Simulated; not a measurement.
Crystal: MnPt.

```
Pt Mn
1.0
     2.83000    0.00000    0.00000
     0.00000    2.83000    0.00000
     0.00000    0.00000    3.66000
Pt Mn
1 1
Direct
  0.50000 0.50000 0.50000
  0.00000 0.00000 0.00000
```

```yaml
Program: an electronic-structure code
Task: relaxation of cell and atoms
Functional: PBEsol
Dispersion: D3(BJ)
Potentials_or_basis: built-in PAW
Cutoff: "420 eV (not typed: the program's choice for these potentials)"
k_mesh: 9 × 9 × 7
Occupations: fermi-dirac, width 0.05 eV
Spin: collinear spin, ferromagnetic start
Starting_moments: "[0.0, 4.0] μB"
```

At the start: volume 14.66 Å³/atom.

Problem. Where does the relaxation end?

Solution. It ends after 9 steps and the volume is 14.01 Å³/atom (-4.4 %); space group P4/mmm (No. 123, to 0.05 Å); moment 4.25 μB per cell.

The path:
```csv
step,energy change (eV),largest force (eV/Å),volume (Å³)
1,0.0000,0.0000,29.31
2,-0.0413,0.0000,26.92
3,-0.0552,0.0000,27.79
4,-0.0555,0.0000,27.74
5,-0.0559,0.0000,27.79
6,-0.0598,0.0000,27.92
7,-0.0613,0.0000,28.02
8,-0.0613,0.0000,28.01
9,-0.0607,0.0000,28.01
```

Final structure:
```yaml
crystal:
  lattice:
    - [2.86244, 0.00000, 0.00000]
    - [0.00000, 2.86244, 0.00000]
    - [0.00000, 0.00000, 3.41871]
  atoms:
    - { symbol: Pt, position: [0.50000, 0.50000, 0.50000] }
    - { symbol: Mn, position: [0.00000, 0.00000, 0.00000] }
```

Caveat: the plane-wave basis is chosen anew once the cell has moved, so the energies of steps on either side of that aren't comparable; pairwise dispersion overbinds metals, which lowers pressure and volume; the PAW data sets come from PBE, with cores solved anew for the run's functional, which leaves a small shift of forces and pressure.

Time and hardware: the PBEsol+D3(BJ) cell relaxation behind this (2 atoms in its input) took 9.1 s of wall time on 2 threads of AMD EPYC 9R45 (Zen 5), with a peak memory of 0.44 GiB. Command: `dft run input.yaml --threads 2 --pin off --max-ram 5632MiB --backend cpu --events-out ev --progress --plain --runs-dir out`. The host was shared, so the time is rough. The program was a development build.
